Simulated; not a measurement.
Ba2NCl (R-3m) under pressure

```
Ba N Cl
1.0
     2.02412    1.16862    7.54161
    -2.02412    1.16862    7.54161
     0.00000   -2.33725    7.54161
Ba N Cl
2 1 1
Cartesian
  0.0000 0.0000 5.2353
  0.0000 0.0000 17.3895
  0.0000 0.0000 11.3124
  0.0000 0.0000 0.0000
```

This is the zero-pressure cell under PBEsol. Cell and atoms are relaxed by PAW (default files of the program, cutoff 420 eV, stress met within about 0.05 GPa) at each pressure, in this structure whether or not another phase would take over; P is the pressure reached, less that of this cell. Levels come from PBEsol, all-electron LAPW, scalar-relativistic; k mesh 6×6×6, fixed occupations, basis error target 0.5 meV/atom. Conduction levels are in eV over the valence top (at F), at fixed fractional wave vectors.

```
P (GPa)    V/V₀     c/a  F (oblique)  L (oblique)  T ∥ z
  -1.92  1.0482  5.5737        1.026        1.556  2.578
   0.00  1.0000  5.5888        0.900        1.499  2.546
   2.01       ?       ?            ?            ?      ?
   4.03  0.9279  5.6587        0.685        1.369  2.501
   7.03  0.8876  5.7309        0.553        1.269  2.480
  10.04  0.8539  5.8200        0.444        1.170  2.472
  15.03  0.8071  5.9944        0.306        1.016  2.486
```

Problem. Fit the third-order Birch-Murnaghan equation to the rows shown.

Solution. With f = [(V₀/V)^(2/3) − 1]/2, the normalised pressure F = P/[3f(1 + 2f)^(5/2)] is 44.8 GPa at f = -0.0154, 46.3 GPa at f = 0.0256, 46.5 GPa at f = 0.0414, 46.3 GPa at f = 0.0555, 45.7 GPa at f = 0.0768. The line F = B₀[1 + (3/2)(B′ − 4)f] gives B₀ = 45.5 GPa and B′ = 4.2.

Problem. What are the volume deformation potentials and pressure coefficients of these levels at zero pressure?

Solution. 

| level | dE/dlnV (eV) | dE/dP = −(dE/dlnV)/B₀ (meV/GPa) | mean slope up to 4.0 GPa (meV/GPa) |
| --- | --- | --- | --- |
| F (oblique) | 2.78 | -61.0 | -53.5 |
| L (oblique) | 1.42 | -31.2 | -32.1 |
| T ∥ z | 0.67 | -14.6 | -11.1 |

dE/dlnV is the slope of a cubic fit in ln V at V₀. The last column is read from two rows and shows how the slope bends with pressure. A level that another band crosses inside the range is left out of the tables.

Problem. What belongs in the row at 2.01 GPa?

Solution. The fits give V/V₀ = 0.9603 and F (oblique) = 0.785 eV. Computed: V/V₀ = 0.9607, c/a = 5.6172, F (oblique) = 0.786, L (oblique) = 1.435, T ∥ z = 2.520.

Limits of these numbers: the structure is a database entry and needn't be the stable phase; no other phase was computed; many crystals of this kind change structure within this range, and rows or crossings beyond such a change describe a metastable lattice; no spin-orbit coupling on heavy atoms; the frozen-core PAW files of the relaxations were fitted under PBE, their cores solved anew for this functional; semilocal gaps are low, and the spacing of valleys can be off by tenths of an eV; levels are read at fixed fractional k, so an edge that moves off these points is missed.

Run times: 14 timed runs behind this (inputs of 4 atoms) took 17 to 48 s of wall time each (median 35 s), on one thread of Intel Xeon Platinum 8488C (Sapphire Rapids). Launch command: `dft run input.yaml --threads 1 --pin off --max-ram 3072MiB --backend cpu --events-out ev --progress --plain --runs-dir out`. The hosts were shared, and the program was a development build.
